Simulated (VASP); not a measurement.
# TiO (P1) in VASP: convergence with PREC

Aim: find how far PREC must go before the results for TiO settle, at PBEsol. This setting moves, with any that are tied to it; all else stays.

Everything below comes from runs of VASP 6.6.1. Logs are shortened: lines on timing, memory, paths and dates and some standing lists are left out, and cuts for length are marked.

### 1 The cell of the first run

The typed cell holds 2 atoms: a = 3.031 Å, b = 3.031 Å, c = 3.238 Å, α = 90.00°, β = 90.00°, γ = 120.00°.

The cell isn't the ideal one: atoms moved at random, drawn with an rms of 0.02 Å.

### 2 With PREC Low

INCAR

```
SYSTEM = TiO
PREC = Low
ENCUT = 400
EDIFF = 1E-6
ISMEAR = 0
SIGMA = 0.02
LREAL = .FALSE.
LASPH = .TRUE.
NELM = 80
ALGO = Fast
ISIF = 2
LWAVE = .FALSE.
LCHARG = .FALSE.
GGA = PS
NBANDS = 16
```

KPOINTS

```
Automatic mesh
0
G
  7 7 6
  0 0 0
```

POSCAR

```
TiO
1.0
    3.0310000000      0.0000000000      0.0000000000
   -1.5155000000      2.6249229989      0.0000000000
    0.0000000000      0.0000000000      3.2377000000
Ti O
1 1
Direct
    0.6675160000      0.3300310000      0.0015980000
    0.0013550000      0.0024680000      0.5011190000
```

Potentials or basis: VASP PAW PBE potentials, release 64 (Ti_sv, O_s).

Run with:

```
$ cat potpaw_PBE.64/Ti_sv/POTCAR potpaw_PBE.64/O_s/POTCAR > POTCAR
$ mpirun -np 1 vasp_std > vasp.out
```

OUTCAR:

```text
SYSTEM = TiO
   PREC = Low
   ENCUT = 400
   EDIFF = 1E-6
   ISMEAR = 0
   LREAL = .FALSE.
   LASPH = .TRUE.
   NELM = 80
   ISIF = 2
   GGA = PS

 Found    148 irreducible k-points:

 Following reciprocal coordinates:
            Coordinates               Weight
  0.000000  0.000000  0.000000      1.000000
  0.142857 -0.000000  0.000000      2.000000
  0.000000  0.142857  0.000000      2.000000
 -0.142857  0.142857  0.000000      2.000000
  0.285714  0.000000  0.000000      2.000000
  0.000000  0.285714  0.000000      2.000000
   k-points           NKPTS =    148   k-points in BZ     NKDIM =    148   number of bands    NBANDS=     16
   number of dos      NEDOS =    301   number of ions     NIONS =      2
   total plane-waves  NPLWV =   4096
   dimension x,y,z NGX =    16 NGY =   16 NGZ =   16
   dimension x,y,z NGXF=    16 NGYF=   16 NGZF=   18
   ions per type =               1   1
   NGX,Y,Z   is equivalent  to a cutoff of   8.78,  8.78,  8.22 a.u.
   NGXF,Y,Z  is equivalent  to a cutoff of   8.78,  8.78,  9.24 a.u.
 SYSTEM =  TiO
   PREC   = low       normal or accurate (medium, high low for compatibility)
   ISTART =      0    job   : 0-new  1-cont  2-samecut
   ICHARG =      2    charge: 1-file 2-atom 10-const
   ISPIN  =      1    spin polarized calculation?
   LNONCOLLINEAR =      F non collinear calculations
   LSORBIT =      F    spin-orbit coupling
   LASPH  =      T    aspherical Exc in radial PAW
   ENCUT  =  400.0 eV  29.40 Ry    5.42 a.u.   4.94  4.94  5.28*2*pi/ulx,y,z
   NELM   =     80;   NELMIN=  2; NELMDL= -5     # of ELM steps
   EDIFF  = 0.1E-05   stopping-criterion for ELM
   LREAL  =      F    real-space projection
   EDIFFG = 0.1E-04   stopping-criterion for IOM
   NSW    =      0    number of steps for IOM
   IBRION =     -1    ionic relax: 0-MD 1-quasi-New 2-CG
   NFREE  =      0    steps in history (QN), initial steepest desc. (CG)
   ISIF   =      2    stress and relaxation
   ISYM   =      2    0-nonsym 1-usesym 2-fastsym
   POTIM  = 0.5000    time-step for ionic-motion
   TEBEG  =    0.0;   TEEND  =   0.0 temperature during run
   PSTRESS=    0.0 pullay stress
   NELECT =      18.0000    total number of electrons
   NUPDOWN=      -1.0000    fix difference up-down
   EMIN   =  10.00;   EMAX   =-10.00  energy-range for DOS
   EFERMI =   0.00;   METHOD = LEGACY
   ISMEAR =     0;   SIGMA  =   0.02  broadening in eV -4-tet -1-fermi 0-gaus
   EFERMI_NEDOS =   21; number of points for ismear=-14 and -15
   IALGO  =     68    algorithm
   IMIX   =      4    mixing-type and parameters
     AMIX     =   0.40;   BMIX     =  1.00
     AMIX_MAG =   1.60;   BMIX_MAG =  1.00
  volume/ion in A,a.u.               =      12.88        86.92
  Fermi-wavevector in a.u.,A,eV,Ry     =   1.452734  2.745268 28.714208  2.110435
  Thomas-Fermi vector in A             =   2.570081
   LORBIT       =      0    0 simple, 1 ext, 2 COOP (PROOUT), +10 PAW based schemes
   GGA     = PS    functional components
   LHFCALC =     F    Hartree Fock is set to
   AEXX    =    0.0000 exact exchange contribution
   IVDW    =     0    specifies the selected vdW correction
   LEPSILON=     F    determine dielectric tensor
   LRPA    =     F    only Hartree local field effects (RPA)
 non-spin polarized calculation
 RMM-DIIS sequential band-by-band and
 Gauss-broadening in eV      SIGMA  =   0.02
  energy-cutoff  :      400.00
  volume of cell :       25.76
 maximum number of plane-waves:       482
   NGX =  9   NGY =  9   NGZ = 11

 number of electron      17.9999722 magnetization

 Free energy of the ion-electron system (eV)
  ---------------------------------------------------
  ext. energy  EPLUGINS =         0.00000000
  ---------------------------------------------------
  free energy    TOTEN  =       -17.54789926 eV

  energy without entropy =      -17.54787853  energy(sigma->0) =      -17.54788890

 E-fermi :   7.7199     XC(G=0): -11.5528

 val. band max:        7.6969139312   @ k =   0.0000   0.0000   0.5000
 cond. band min:       7.7429103938   @ k =   0.0000   0.0000   0.5000
 fundamental gap:      0.0459964626
 Fermi energy:         7.7198574787

 k-point     1 :       0.0000    0.0000    0.0000
  band No.  band energies     occupation
      1     -50.1267      2.00000
      2     -26.5340      2.00000
      3     -26.1996      2.00000
      4     -26.1967      2.00000
      5     -11.9067      2.00000
      6       3.2002      2.00000
[... 8 lines left out ...]
     15      19.9619      0.00000
     16      21.6484      0.00000

 k-point     2 :       0.1429   -0.0000    0.0000
  band No.  band energies     occupation
      1     -50.1176      2.00000
      2     -26.5247      2.00000
      3     -26.2677      2.00000
      4     -26.2134      2.00000
      5     -11.7695      2.00000
      6       3.0373      2.00000
[... 8 lines left out ...]
     15      19.9208      0.00000
     16      21.4914      0.00000

 k-point     3 :       0.0000    0.1429    0.0000
  band No.  band energies     occupation
      1     -50.1176      2.00000
      2     -26.5247      2.00000
      3     -26.2661      2.00000
      4     -26.2149      2.00000
      5     -11.7702      2.00000
      6       3.0399      2.00000
[... 8 lines left out ...]
     15      19.9132      0.00000
     16      21.4977      0.00000

 k-point     4 :      -0.1429    0.1429    0.0000
  band No.  band energies     occupation
      1     -50.1176      2.00000
      2     -26.5247      2.00000
      3     -26.2689      2.00000
      4     -26.2124      2.00000
      5     -11.7690      2.00000
      6       3.0353      2.00000
[... 8 lines left out ...]
     15      19.9261      0.00000
     16      21.4865      0.00000

 k-point     5 :       0.2857    0.0000    0.0000
  band No.  band energies     occupation
      1     -50.0965      2.00000
      2     -26.5037      2.00000
      3     -26.4210      2.00000
      4     -26.2480      2.00000
      5     -11.4512      2.00000
      6       1.7768      2.00000
[... 8 lines left out ...]
     15      18.7244      0.00000
     16      20.7480      0.00000

 k-point     6 :       0.0000    0.2857    0.0000
  band No.  band energies     occupation
      1     -50.0965      2.00000
      2     -26.5038      2.00000
      3     -26.4192      2.00000
      4     -26.2494      2.00000
      5     -11.4537      2.00000
      6       1.7860      2.00000
[... 8 lines left out ...]
     15      18.7119      0.00000
     16      20.7650      0.00000

 [... further k-points ...]

------------------------ aborting loop because EDIFF is reached ----------------------------------------

  FORCE on cell =-STRESS in cart. coord.  units (eV):
  Direction    XX          YY          ZZ          XY          YZ          ZX
  --------------------------------------------------------------------------------------
  -------------------------------------------------------------------------------------
  Total       -5.5558953     -5.4094340     -8.6684617      0.0209249     -0.0004714      0.0002695
  in kB     -345.5616391   -336.4521463   -539.1548371      1.3014720     -0.0293172      0.0167626
  external PRESSURE =    -407.0562075 kB  Pullay stress =       0.0000000 kB

 VOLUME and BASIS-vectors are now :
 -----------------------------------------------------------------------------
  energy-cutoff  :      400.00
  volume of cell :       25.76
      direct lattice vectors                 reciprocal lattice vectors
     3.031000000  0.000000000  0.000000000     0.329924117  0.190481778  0.000000000
    -1.515500000  2.624922999  0.000000000     0.000000000  0.380963556  0.000000000
     0.000000000  0.000000000  3.237700000     0.000000000  0.000000000  0.308861229

 POSITION                                       TOTAL-FORCE (eV/Angst)
 -----------------------------------------------------------------------------------
      1.52308      0.86631      0.00517        -0.005966      0.015200      0.002224
      0.00037      0.00648      1.62247         0.005966     -0.015200     -0.002224
 -----------------------------------------------------------------------------------
    total drift:                                0.002816     -0.004870      0.001628

  FREE ENERGIE OF THE ION-ELECTRON SYSTEM (eV)
  ---------------------------------------------------
  free  energy   TOTEN  =       -17.5478992611 eV

  energy  without entropy=      -17.5478785318  energy(sigma->0) =      -17.54788890
```

OSZICAR:

```text
N       E                     dE             d eps       ncg     rms          rms(c)
DAV:   1     0.141113875851E+03    0.14111E+03   -0.84372E+03  4736   0.114E+03
DAV:   2    -0.951985807926E+01   -0.15063E+03   -0.14579E+03  5040   0.343E+02
DAV:   3    -0.209116701283E+02   -0.11392E+02   -0.11343E+02  8680   0.842E+01
[... 12 lines left out ...]
RMM:  16    -0.175478954134E+02   -0.70935E-05   -0.74299E-05  6405   0.375E-02    0.728E-02
RMM:  17    -0.175478973319E+02   -0.19185E-05   -0.33057E-05  5987   0.266E-02    0.638E-02
RMM:  18    -0.175478978754E+02   -0.54355E-06   -0.22613E-05  5755   0.240E-02    0.457E-02
RMM:  19    -0.175478986145E+02   -0.73908E-06   -0.11844E-05  5149   0.180E-02    0.325E-02
RMM:  20    -0.175478992611E+02   -0.64656E-06   -0.84839E-06  4917   0.154E-02
   1 F= -.17547899E+02 E0= -.17547889E+02  d E =-.207293E-04
```

It took 14 s on 1 thread of AMD EPYC 9R45 (Zen 5), shared host; peak memory 0.11 GiB.

Results:

```
Free energy            : -17.5479 eV
Pressure               : -40.7 GPa
Largest force          : 0.016 eV/Å
Band gap on the k mesh : 0.05 eV, direct
```

### 3 With PREC Medium

INCAR: that of step 2 with these lines changed.

```diff
@@ -1,3 +1,3 @@
 SYSTEM = TiO
-PREC = Low
+PREC = Medium
 ENCUT = 400
```

KPOINTS is that of step 2.

POSCAR is that of step 2.

Potentials or basis: VASP PAW PBE potentials, release 64 (Ti_sv, O_s).

Run with:

```
$ cat potpaw_PBE.64/Ti_sv/POTCAR potpaw_PBE.64/O_s/POTCAR > POTCAR
$ mpirun -np 1 vasp_std > vasp.out
```

Wall time 14 s (1 thread of AMD EPYC 9R45 (Zen 5), shared host); peak memory 0.11 GiB.

Results:

- Free energy: -17.5464 eV
- Pressure: -40.7 GPa
- Largest force: 0.018 eV/Å
- Band gap on the k mesh: 0.05 eV, direct

### 4 With PREC Single

INCAR: that of step 3 with these lines changed.

```diff
@@ -1,3 +1,3 @@
 SYSTEM = TiO
-PREC = Medium
+PREC = Single
 ENCUT = 400
```

KPOINTS is that of step 3.

POSCAR is that of step 3.

Run with:

```
$ cat potpaw_PBE.64/Ti_sv/POTCAR potpaw_PBE.64/O_s/POTCAR > POTCAR
$ mpirun -np 1 vasp_std > vasp.out
```

It took 28 s on 1 thread of AMD EPYC 9R45 (Zen 5), shared host; peak memory 0.11 GiB.

Results:

| Item | Value |
| --- | --- |
| Free energy | -17.5464 eV |
| Pressure | -40.7 GPa |
| Largest force | 0.017 eV/Å |
| Band gap on the k mesh | 0.05 eV, direct |

### 5 With PREC Normal

INCAR: that of step 4 with these lines changed.

```diff
@@ -1,3 +1,3 @@
 SYSTEM = TiO
-PREC = Single
+PREC = Normal
 ENCUT = 400
```

KPOINTS is that of step 4.

POSCAR is that of step 4.

Run with:

```
$ cat potpaw_PBE.64/Ti_sv/POTCAR potpaw_PBE.64/O_s/POTCAR > POTCAR
$ mpirun -np 1 vasp_std > vasp.out
```

Run time: 15 s. Hardware: 1 thread of AMD EPYC 9R45 (Zen 5), shared host; peak memory 0.11 GiB.

What came out:

- Free energy: -17.5464 eV
- Pressure: -40.8 GPa
- Largest force: 0.017 eV/Å
- Band gap on the k mesh: 0.05 eV, direct

### 6 With PREC High

INCAR: that of step 5 with these lines changed.

```diff
@@ -1,3 +1,3 @@
 SYSTEM = TiO
-PREC = Normal
+PREC = High
 ENCUT = 400
```

KPOINTS is that of step 5.

POSCAR is that of step 5.

Potentials or basis: VASP PAW PBE potentials, release 64 (Ti_sv, O_s).

Run with:

```
$ cat potpaw_PBE.64/Ti_sv/POTCAR potpaw_PBE.64/O_s/POTCAR > POTCAR
$ mpirun -np 1 vasp_std > vasp.out
```

Run time: 28 s. Hardware: 1 thread of AMD EPYC 9R45 (Zen 5), shared host; peak memory 0.11 GiB.

Results:

* Free energy: -17.5464 eV
* Pressure: -40.8 GPa
* Largest force: 0.017 eV/Å
* Band gap on the k mesh: 0.05 eV, direct

### 7 With PREC Accurate

INCAR: that of step 6 with these lines changed.

```diff
@@ -1,3 +1,3 @@
 SYSTEM = TiO
-PREC = High
+PREC = Accurate
 ENCUT = 400
```

KPOINTS is that of step 6.

POSCAR is that of step 6.

Run with:

```
$ cat potpaw_PBE.64/Ti_sv/POTCAR potpaw_PBE.64/O_s/POTCAR > POTCAR
$ mpirun -np 1 vasp_std > vasp.out
```

It took 26 s on 1 thread of AMD EPYC 9R45 (Zen 5), shared host; peak memory 0.12 GiB.

It converged, with:

```
Free energy            : -17.5464 eV
Pressure               : -40.8 GPa
Largest force          : 0.017 eV/Å
Band gap on the k mesh : 0.05 eV, direct
```

### 8 The series at a glance

| PREC | energy less the tightest run, at zero smearing (meV/atom) | pressure (GPa) | SCF cycles | CPU time (s) | peak memory (GiB) |
| --- | --- | --- | --- | --- | --- |
| Low | -0.75 | -40.71 | 20 | 14 | 0.11 |
| Medium | -0.01 | -40.74 | 20 | 14 | 0.11 |
| Single | 0.01 | -40.70 | 20 | 27 | 0.11 |
| Normal | -0.02 | -40.76 | 20 | 14 | 0.11 |
| High | 0.00 | -40.75 | 20 | 28 | 0.11 |
| Accurate | 0.00 | -40.76 | 20 | 26 | 0.12 |

Against the tightest run, the energy stays within 1 meV/atom from Low on; the pressure stays within 0.1 GPa from Low on. The tightest run that finished is the yardstick and may itself not be fully converged.

Caveats: the cell as given lies far from equilibrium; the potentials were made for another functional, which shifts forces and pressure; an odd mesh through Γ misses points on the zone boundary, where band edges often lie.
